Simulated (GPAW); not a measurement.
# Ti3Sn (Fm-3m) in GPAW: further runs

One crystal, Ti3Sn, is run at these levels: PBEsol, PBEsol+D3, PBEsol+D3(BJ); tasks: relaxation of cell and atoms.

All numbers are computed with GPAW 26.7.0; they aren't measurements. Logs are shortened: lines on timing, memory, paths and dates and some standing lists are left out, and cuts for length are marked. The log counts tension as positive stress, the text compression.

## Step 1: Starting point

It takes space group Fm-3m (No. 225, cubic). Conventional cell: a = 6.610 Å, b = 6.610 Å, c = 6.610 Å, α = 90.00°, β = 90.00°, γ = 90.00°. Sn (site symmetry m-3m) has 8 Ti at 2.86 Å as nearest neighbours. Ti (site symmetry m-3m) has 8 Ti at 2.86 Å as nearest neighbours. Ti (site symmetry -43m) is surrounded by 4 Sn at 2.86 Å and 4 Ti at 2.86 Å.

Measurements of this composition are mostly on another form, of space group No. 194.

## Step 2: Relaxation of cell and atoms, PBEsol

File run.py:

```python
from ase import Atoms
from ase.filters import FrechetCellFilter
from ase.io import write
from ase.optimize import BFGS
from gpaw import GPAW, PW, setup_paths

setup_paths.insert(0, '.')

atoms = Atoms(['Sn', 'Ti', 'Ti', 'Ti'],
              cell=[[0.0, 3.3052, 3.3052],
                    [3.3052, 0.0, 3.3052],
                    [3.3052, 3.3052, 0.0]],
              scaled_positions=[[0.5, 0.5, 0.5],
                                [0.0, 0.0, 0.0],
                                [0.25, 0.25, 0.25],
                                [0.75, 0.75, 0.75]],
              pbc=True)

calc = GPAW(mode=PW(600),
            xc='PBEsol',
            kpts={'size': (7, 7, 7), 'gamma': True},
            occupations={'name': 'fermi-dirac', 'width': 0.05},
            nbands=44,
            convergence={'density': 1e-05, 'forces': 0.0001},
            maxiter=150,
            txt='gpaw.txt')
atoms.calc = calc
opt = BFGS(FrechetCellFilter(atoms), trajectory='relax.traj', logfile='-')
done = opt.run(fmax=0.02, steps=60)
calc.write('gs.gpw')
write('result.traj', atoms)
print('Converged:', done)
print('Cell:', atoms.cell.cellpar().round(4))
print('Volume:', round(atoms.get_volume(), 4))
print(atoms.get_scaled_positions().round(5))
```

Potentials or basis: PAW data sets generated in the run's folder for this functional, pw.

Run with:

```
$ gpaw-setup -f PBEsol Sn Ti
$ OMP_NUM_THREADS=1 python run.py
```

gpaw.txt:

```text
__  _  _
 | _ |_)|_||  |
 |__||  | ||/\| - 26.7.0

Input parameters:
  mode=PW(ecut=600.0),
  convergence={'density': 1e-05, 'forces': 0.0001},
  kpts=MonkhorstPack(size=(7, 7, 7), gamma=True),
  maxiter=150,
  nbands=44,
  occupations=Occupations(name='fermi-dirac', width=0.05),
  xc=XC(name='PBEsol')

Diagonalizing LCAO Hamiltonian
Converting LCAO to pw mode

                       Ti

                  Sn

            Ti

       Ti

Atoms  # Å, Bohr magnetons
|   | symbol |        x |        y |        z |    initial magnetic moments |
|---|--------|----------|----------|----------|-----------------------------|
| 0 |     Sn | 3.305200 | 3.305200 | 3.305200 | ( 0.0000,  0.0000,  0.0000) |
| 1 |     Ti | 0.000000 | 0.000000 | 0.000000 | ( 0.0000,  0.0000,  0.0000) |
| 2 |     Ti | 1.652600 | 1.652600 | 1.652600 | ( 0.0000,  0.0000,  0.0000) |
| 3 |     Ti | 4.957800 | 4.957800 | 4.957800 | ( 0.0000,  0.0000,  0.0000) |

Unit cell  # Å
| periodic |        x |        y |        z |  lengths |    angles |
|----------|----------|----------|----------|----------|-----------|
|      yes | 0.000000 | 3.305200 | 3.305200 | 4.674259 | 60.000000 |
|      yes | 3.305200 | 0.000000 | 3.305200 | 4.674259 | 60.000000 |
|      yes | 3.305200 | 3.305200 | 0.000000 | 4.674259 | 60.000000 |

Number of symmetries: 48
Symmetry operations  # r_c * U_cc + t_c -> r_c
|    | kind |            matrix            |
|----|------|------------------------------|
|  0 |  σ   |  1, 0, 0,  1, 0,-1,  1,-1, 0 |
|  1 |  C2  |  1, 0, 0,  1,-1, 0,  1, 0,-1 |
|  2 |  E   |  1, 0, 0,  0, 1, 0,  0, 0, 1 |
|  3 |  σ   |  1, 0, 0,  0, 0, 1,  0, 1, 0 |
|  4 |  C4  |  1, 0,-1,  1, 0, 0,  1,-1, 0 |
|  5 |  S6  |  1, 0,-1,  1,-1, 0,  1, 0, 0 |
|  6 |  σ   |  1, 0,-1,  0, 1,-1,  0, 0,-1 |
|  7 |  C3  |  1, 0,-1,  0, 0,-1,  0, 1,-1 |
|  8 |  S6  |  1,-1, 0,  1, 0, 0,  1, 0,-1 |
|  9 |  C4  |  1,-1, 0,  1, 0,-1,  1, 0, 0 |
| 10 |  C3  |  1,-1, 0,  0,-1, 1,  0,-1, 0 |
| 11 |  σ   |  1,-1, 0,  0,-1, 0,  0,-1, 1 |
| 12 |  σ   |  0, 1, 0,  1, 0, 0,  0, 0, 1 |
| 13 |  C4  |  0, 1, 0,  0, 1,-1, -1, 1, 0 |
[... 222 lines left out ...]
|         32 |        11.667 |     0.000 |
|         33 |        11.667 |     0.000 |
|        ... |               |           |
|         43 |        17.249 |     0.000 |

No gap
No difference between direct/indirect transitions

Stress tensor  # eV/Ang^3
|        x |         y |         z |
|----------|-----------|-----------|
| 0.035198 |  0.000000 |  0.000000 |
| 0.000000 |  0.035198 | -0.000000 |
| 0.000000 | -0.000000 |  0.035198 |

Forces  # eV/Ang
|        x |        y |        z |
|----------|----------|----------|
|  0.00000 |  0.00000 |  0.00000 |  # Sn   0
| -0.00000 |  0.00000 |  0.00000 |  # Ti   1
| -0.00000 | -0.00000 | -0.00000 |  # Ti   2
|  0.00000 | -0.00000 |  0.00000 |  # Ti   3
[... 7 lines left out ...]
            Ti

       Ti

Atoms  # Å, Bohr magnetons
|   | symbol |         x |        y |        z |    initial magnetic moments |
|---|--------|-----------|----------|----------|-----------------------------|
| 0 |     Sn |  3.297707 | 3.297707 | 3.297707 | ( 0.0000,  0.0000,  0.0000) |
| 1 |     Ti | -0.000000 | 0.000000 | 0.000000 | ( 0.0000,  0.0000,  0.0000) |
| 2 |     Ti |  1.648854 | 1.648854 | 1.648854 | ( 0.0000,  0.0000,  0.0000) |
| 3 |     Ti |  4.946561 | 4.946561 | 4.946561 | ( 0.0000,  0.0000,  0.0000) |

Unit cell  # Å
| periodic |         x |        y |        z |  lengths |    angles |
|----------|-----------|----------|----------|----------|-----------|
|      yes | -0.000000 | 3.297707 | 3.297707 | 4.663663 | 60.000000 |
|      yes |  3.297707 | 0.000000 | 3.297707 | 4.663663 | 60.000000 |
|      yes |  3.297707 | 3.297707 | 0.000000 | 4.663663 | 60.000000 |

Number of symmetries: 48
Symmetry operations  # r_c * U_cc + t_c -> r_c
|    | kind |            matrix            |
|----|------|------------------------------|
|  0 |  σ   |  1, 0, 0,  1, 0,-1,  1,-1, 0 |
|  1 |  C2  |  1, 0, 0,  1,-1, 0,  1, 0,-1 |
|  2 |  E   |  1, 0, 0,  0, 1, 0,  0, 0, 1 |
|  3 |  σ   |  1, 0, 0,  0, 0, 1,  0, 1, 0 |
|  4 |  C4  |  1, 0,-1,  1, 0, 0,  1,-1, 0 |
|  5 |  S6  |  1, 0,-1,  1,-1, 0,  1, 0, 0 |
|  6 |  σ   |  1, 0,-1,  0, 1,-1,  0, 0,-1 |
|  7 |  C3  |  1, 0,-1,  0, 0,-1,  0, 1,-1 |
|  8 |  S6  |  1,-1, 0,  1, 0, 0,  1, 0,-1 |
|  9 |  C4  |  1,-1, 0,  1, 0,-1,  1, 0, 0 |
| 10 |  C3  |  1,-1, 0,  0,-1, 1,  0,-1, 0 |
| 11 |  σ   |  1,-1, 0,  0,-1, 0,  0,-1, 1 |
| 12 |  σ   |  0, 1, 0,  1, 0, 0,  0, 0, 1 |
| 13 |  C4  |  0, 1, 0,  0, 1,-1, -1, 1, 0 |
[... 169 lines left out ...]
SCF iterations
|iter     | |      energy | eigst |  dens |force |
|---------|-|-------------|-------|-------|------|
|iter:   1| |  -26.851104 | -2.19 |       |      |
|iter:   2| |  -26.849831 | -4.14 | -2.42 |      |
|iter:   3| |  -26.845689c| -3.47 | -2.48 |      |
|iter:   4| |  -26.846117c| -4.98 | -3.28 |      |
|iter:   5| |  -26.845710c| -5.42 | -3.03 |      |
|iter:   6| |  -26.845751c| -6.00 | -3.50 |      |
|iter:   7| |  -26.845756c| -6.30 | -3.97 |      |
|iter:   8| |  -26.845756c| -7.85c| -4.91 |      |
|iter:   9| |  -26.845756c| -8.36c| -5.36c|      |
|iter:  10| |  -26.845756c| -8.63c| -6.27c|-16.05c|

Converged in 10 steps
Energy contributions relative to reference atoms: (reference = -237529.146289)

Energy contributions:
  Kinetic:          16.105739
  Coulomb:         -13.236251
  Zero:             -0.082605
  External:          0.000000
  Xc:              -29.594397
  Entropy:          -0.076484
  Spinorbit:         0.000000
  ----------------------------
  Free energy:     -26.883998
  Extrapolated:    -26.845756
[... 23 lines left out ...]
|         32 |        11.769 |     0.000 |
|         33 |        11.769 |     0.000 |
|        ... |               |           |
|         43 |        17.398 |     0.000 |

No gap
No difference between direct/indirect transitions

Stress tensor  # eV/Ang^3
|         x |         y |         z |
|-----------|-----------|-----------|
|  0.030735 |  0.000000 | -0.000000 |
|  0.000000 |  0.030735 | -0.000000 |
| -0.000000 | -0.000000 |  0.030735 |

Forces  # eV/Ang
|        x |        y |        z |
|----------|----------|----------|
| -0.00000 | -0.00000 | -0.00000 |  # Sn   0
| -0.00000 |  0.00000 | -0.00000 |  # Ti   1
| -0.00000 | -0.00000 |  0.00000 |  # Ti   2
|  0.00000 | -0.00000 | -0.00000 |  # Ti   3
[... 7 lines left out ...]
            Ti

       Ti

Atoms  # Å, Bohr magnetons
|   | symbol |         x |         y |        z |    initial magnetic moments |
|---|--------|-----------|-----------|----------|-----------------------------|
| 0 |     Sn |  3.249161 |  3.249161 | 3.249161 | ( 0.0000,  0.0000,  0.0000) |
| 1 |     Ti | -0.000000 | -0.000000 | 0.000000 | ( 0.0000,  0.0000,  0.0000) |
| 2 |     Ti |  1.624581 |  1.624581 | 1.624581 | ( 0.0000,  0.0000,  0.0000) |
| 3 |     Ti |  4.873742 |  4.873742 | 4.873742 | ( 0.0000,  0.0000,  0.0000) |

Unit cell  # Å
| periodic |         x |         y |         z |  lengths |    angles |
|----------|-----------|-----------|-----------|----------|-----------|
|      yes | -0.000000 |  3.249161 |  3.249161 | 4.595008 | 60.000000 |
|      yes |  3.249161 | -0.000000 |  3.249161 | 4.595008 | 60.000000 |
|      yes |  3.249161 |  3.249161 | -0.000000 | 4.595008 | 60.000000 |

Number of symmetries: 48
Symmetry operations  # r_c * U_cc + t_c -> r_c
|    | kind |            matrix            |
|----|------|------------------------------|
|  0 |  σ   |  1, 0, 0,  1, 0,-1,  1,-1, 0 |
|  1 |  C2  |  1, 0, 0,  1,-1, 0,  1, 0,-1 |
|  2 |  E   |  1, 0, 0,  0, 1, 0,  0, 0, 1 |
|  3 |  σ   |  1, 0, 0,  0, 0, 1,  0, 1, 0 |
|  4 |  C4  |  1, 0,-1,  1, 0, 0,  1,-1, 0 |
|  5 |  S6  |  1, 0,-1,  1,-1, 0,  1, 0, 0 |
|  6 |  σ   |  1, 0,-1,  0, 1,-1,  0, 0,-1 |
|  7 |  C3  |  1, 0,-1,  0, 0,-1,  0, 1,-1 |
|  8 |  S6  |  1,-1, 0,  1, 0, 0,  1, 0,-1 |
|  9 |  C4  |  1,-1, 0,  1, 0,-1,  1, 0, 0 |
| 10 |  C3  |  1,-1, 0,  0,-1, 1,  0,-1, 0 |
| 11 |  σ   |  1,-1, 0,  0,-1, 0,  0,-1, 1 |
| 12 |  σ   |  0, 1, 0,  1, 0, 0,  0, 0, 1 |
| 13 |  C4  |  0, 1, 0,  0, 1,-1, -1, 1, 0 |
[... 220 lines left out ...]
|         32 |        12.448 |     0.000 |
|         33 |        12.448 |     0.000 |
|        ... |               |           |
|         43 |        18.391 |     0.000 |

No gap
No difference between direct/indirect transitions

Stress tensor  # eV/Ang^3
|         x |         y |         z |
|-----------|-----------|-----------|
| -0.001814 |  0.000000 | -0.000000 |
|  0.000000 | -0.001814 | -0.000000 |
| -0.000000 | -0.000000 | -0.001814 |

Forces  # eV/Ang
|       x |        y |        z |
|---------|----------|----------|
| 0.00000 |  0.00000 |  0.00000 |  # Sn   0
| 0.00000 | -0.00000 | -0.00000 |  # Ti   1
| 0.00000 |  0.00000 |  0.00000 |  # Ti   2
| 0.00000 |  0.00000 |  0.00000 |  # Ti   3

Interpolating wave functions to new cell

                      Ti

                 Sn

            Ti

       Ti

Atoms  # Å, Bohr magnetons
|   | symbol |         x |         y |        z |    initial magnetic moments |
|---|--------|-----------|-----------|----------|-----------------------------|
| 0 |     Sn |  3.251736 |  3.251736 | 3.251736 | ( 0.0000,  0.0000,  0.0000) |
| 1 |     Ti | -0.000000 | -0.000000 | 0.000000 | ( 0.0000,  0.0000,  0.0000) |
| 2 |     Ti |  1.625868 |  1.625868 | 1.625868 | ( 0.0000,  0.0000,  0.0000) |
| 3 |     Ti |  4.877605 |  4.877605 | 4.877605 | ( 0.0000,  0.0000,  0.0000) |

Unit cell  # Å
| periodic |        x |        y |        z |  lengths |    angles |
|----------|----------|----------|----------|----------|-----------|
|      yes | 0.000000 | 3.251736 | 3.251736 | 4.598650 | 60.000000 |
|      yes | 3.251736 | 0.000000 | 3.251736 | 4.598650 | 60.000000 |
|      yes | 3.251736 | 3.251736 | 0.000000 | 4.598650 | 60.000000 |

Number of symmetries: 48
Symmetry operations  # r_c * U_cc + t_c -> r_c
|    | kind |            matrix            |
|----|------|------------------------------|
|  0 |  σ   |  1, 0, 0,  1, 0,-1,  1,-1, 0 |
|  1 |  C2  |  1, 0, 0,  1,-1, 0,  1, 0,-1 |
|  2 |  E   |  1, 0, 0,  0, 1, 0,  0, 0, 1 |
|  3 |  σ   |  1, 0, 0,  0, 0, 1,  0, 1, 0 |
|  4 |  C4  |  1, 0,-1,  1, 0, 0,  1,-1, 0 |
|  5 |  S6  |  1, 0,-1,  1,-1, 0,  1, 0, 0 |
|  6 |  σ   |  1, 0,-1,  0, 1,-1,  0, 0,-1 |
|  7 |  C3  |  1, 0,-1,  0, 0,-1,  0, 1,-1 |
|  8 |  S6  |  1,-1, 0,  1, 0, 0,  1, 0,-1 |
|  9 |  C4  |  1,-1, 0,  1, 0,-1,  1, 0, 0 |
| 10 |  C3  |  1,-1, 0,  0,-1, 1,  0,-1, 0 |
| 11 |  σ   |  1,-1, 0,  0,-1, 0,  0,-1, 1 |
| 12 |  σ   |  0, 1, 0,  1, 0, 0,  0, 0, 1 |
| 13 |  C4  |  0, 1, 0,  0, 1,-1, -1, 1, 0 |
[... 219 lines left out ...]
|         32 |        12.411 |     0.000 |
|         33 |        12.411 |     0.000 |
|        ... |               |           |
|         43 |        18.337 |     0.000 |

No gap
No difference between direct/indirect transitions

Stress tensor  # eV/Ang^3
|        x |         y |         z |
|----------|-----------|-----------|
| 0.000080 |  0.000000 |  0.000000 |
| 0.000000 |  0.000080 | -0.000000 |
| 0.000000 | -0.000000 |  0.000080 |

Forces  # eV/Ang
|        x |        y |        z |
|----------|----------|----------|
|  0.00000 |  0.00000 | -0.00000 |  # Sn   0
| -0.00000 | -0.00000 | -0.00000 |  # Ti   1
| -0.00000 |  0.00000 |  0.00000 |  # Ti   2
| -0.00000 | -0.00000 |  0.00000 |  # Ti   3

# Writing to gs.gpw (mode='')
```

Run time: 1.7 min. Hardware: 1 thread of AMD EPYC 9R45 (Zen 5), shared host; peak memory 0.3 GiB.

What came out:

```
Free energy                            : -26.9188 eV
Relaxed volume                         : 17.19 Å³/atom
Relaxed cell                           : a = 4.599 Å, b = 4.599 Å, c = 4.599 Å, α = 60.00°, β = 60.00°, γ = 60.00°
Space group after relaxing (to 0.05 Å) : Fm-3m (No. 225)
Energy gained by relaxing              : 12.4 meV/atom
Ionic steps                            : 4
Pressure after relaxing                : 0.0 GPa
Band gap on the k mesh                 : none (metal or under the smearing width)
```

The path:
```
step  energy change (eV)  largest force (eV/Å)  pressure (GPa)  volume (Å³)
   1              0.0000                0.0000           -5.64        72.21
   2             -0.0141                0.0000           -4.92        71.72
   3             -0.0486                0.0000            0.29        68.60
   4             -0.0496                0.0000           -0.01        68.77
```

Final structure:
```
CELL_PARAMETERS angstrom
0.00000 3.25174 3.25174
3.25174 0.00000 3.25174
3.25174 3.25174 0.00000
ATOMIC_POSITIONS crystal
Sn 0.50000 0.50000 0.50000
Ti 0.00000 0.00000 0.00000
Ti 0.25000 0.25000 0.25000
Ti 0.75000 0.75000 0.75000
```

Caveat: the real-space grid changes only in steps as the cell moves.

## Step 3: Relaxation of cell and atoms, PBEsol+D3

Edit run.py of step 2 so:

```diff
@@ -1,2 +1,3 @@
 from ase import Atoms
+from ase.calculators.mixing import SumCalculator
 from ase.filters import FrechetCellFilter
@@ -4,2 +5,3 @@
 from ase.optimize import BFGS
+from dftd3.ase import DFTD3
 from gpaw import GPAW, PW, setup_paths
@@ -26,3 +28,3 @@
             txt='gpaw.txt')
-atoms.calc = calc
+atoms.calc = SumCalculator([calc, DFTD3(method='pbesol', damping='d3zero')])
 opt = BFGS(FrechetCellFilter(atoms), trajectory='relax.traj', logfile='-')
```

Potentials or basis: PAW data sets generated in the run's folder for this functional, pw.

Run with:

```
$ gpaw-setup -f PBEsol Sn Ti
$ OMP_NUM_THREADS=1 python run.py
```

Run time: 1.7 min. Hardware: 1 thread of AMD EPYC 9R45 (Zen 5), shared host; peak memory 0.27 GiB.

The run converged. Its results:

```yaml
Free_energy: -28.3208 eV
Relaxed_volume: 16.63 Å³/atom
Relaxed_cell: a = 4.548 Å, b = 4.548 Å, c = 4.548 Å, α = 60.00°, β = 60.00°, γ = 60.00°
Space_group_after_relaxing_to_0.05_Å: Fm-3m (No. 225)
Energy_gained_by_relaxing: 38.7 meV/atom
Ionic_steps: 4
Pressure_after_relaxing: -0.1 GPa
Band_gap_on_the_k_mesh: none (metal or under the smearing width)
Dispersion_energy_per_atom: -0.361 eV
```

Step by step:
| step | energy change (eV) | largest force (eV/Å) | pressure (GPa) | volume (Å³) |
| --- | --- | --- | --- | --- |
| 1 | 0.0000 | 0.0000 | -9.27 | 72.21 |
| 2 | -0.0406 | 0.0000 | -8.21 | 71.41 |
| 3 | -0.1514 | 0.0000 | 0.94 | 66.03 |
| 4 | -0.1547 | 0.0000 | -0.07 | 66.53 |

Final structure:
```
Sn Ti
1.0
     0.00000    3.21609    3.21609
     3.21609    0.00000    3.21609
     3.21609    3.21609    0.00000
Sn Ti
1 3
Direct
  0.50000 0.50000 0.50000
  0.00000 0.00000 0.00000
  0.25000 0.25000 0.25000
  0.75000 0.75000 0.75000
```

Levels at points of the mesh, in eV from the Fermi level:
```csv
k point,band 21,band 22,band 23,band 24,band 25,band 26,band 27,band 28,band 29,band 30
"(0.00, 0.00, 0.00)",-2.61,-1.73,-1.73,-0.03,-0.03,-0.03,2.33,2.33,2.33,2.63
```

Caveat: the real-space grid changes only in steps as the cell moves; pairwise dispersion overbinds metals, which lowers pressure and volume.

## Step 4: Relaxation of cell and atoms, PBEsol+D3(BJ)

Edit run.py of step 3 so:

```diff
@@ -28,3 +28,3 @@
             txt='gpaw.txt')
-atoms.calc = SumCalculator([calc, DFTD3(method='pbesol', damping='d3zero')])
+atoms.calc = SumCalculator([calc, DFTD3(method='pbesol', damping='d3bj')])
 opt = BFGS(FrechetCellFilter(atoms), trajectory='relax.traj', logfile='-')
```

Run with:

```
$ gpaw-setup -f PBEsol Sn Ti
$ OMP_NUM_THREADS=1 python run.py
```

It took 1.7 min on 1 thread of AMD EPYC 9R45 (Zen 5), shared host; peak memory 0.27 GiB.

The run converged. Its results:

- Free energy: -29.3962 eV
- Relaxed volume: 16.45 Å³/atom
- Relaxed cell: a = 4.531 Å, b = 4.531 Å, c = 4.531 Å, α = 60.00°, β = 60.00°, γ = 60.00°
- Space group after relaxing (to 0.05 Å): Fm-3m (No. 225)
- Energy gained by relaxing: 52.9 meV/atom
- Ionic steps: 4
- Pressure after relaxing: -0.1 GPa
- Band gap on the k mesh: none (metal or under the smearing width)
- Dispersion energy per atom: -0.636 eV

The path:
| step | energy change (eV) | largest force (eV/Å) | pressure (GPa) | volume (Å³) |
| --- | --- | --- | --- | --- |
| 1 | 0.0000 | 0.0000 | -10.85 | 72.21 |
| 2 | -0.0562 | 0.0000 | -9.59 | 71.27 |
| 3 | -0.2068 | 0.0000 | 1.23 | 65.17 |
| 4 | -0.2115 | 0.0000 | -0.10 | 65.79 |

Final structure:
```xyz
4
Lattice="0.0000 3.2041 3.2041 3.2041 0.0000 3.2041 3.2041 3.2041 0.0000" Properties=species:S:1:pos:R:3 pbc="T T T"
Sn    3.2041    3.2041    3.2041
Ti    0.0000    0.0000    0.0000
Ti    1.6020    1.6020    1.6020
Ti    4.8061    4.8061    4.8061
```

Levels at points of the mesh, in eV from the Fermi level:
| k point | band 23 | band 24 | band 25 | band 26 | band 27 | band 28 |
| --- | --- | --- | --- | --- | --- | --- |
| (0.00, 0.00, 0.00) | -1.76 | -0.03 | -0.03 | -0.03 | 2.36 | 2.36 |

Caveat: the real-space grid changes only in steps as the cell moves; pairwise dispersion overbinds metals, which lowers pressure and volume.

## Step 5: The runs side by side

```csv
level,gap on the mesh (eV),pressure (GPa),relaxed volume (Å³/atom)
PBEsol,none,0.0,17.19
PBEsol+D3,none,-0.1,16.63
PBEsol+D3(BJ),none,-0.1,16.45
```

Alike in all rows: task relaxation of cell and atoms; potentials or basis PAW data sets generated in the run's folder for this functional, pw; no spin polarisation; cell relaxed; k mesh 7 × 7 × 7; cutoff (eV) 600; smearing fermi-dirac 0.05 eV.

Caveats: the real-space grid changes only in steps as the cell moves; pairwise dispersion overbinds metals, which lowers pressure and volume (some runs).

Absolute energies hang on the potentials; compare differences alone.
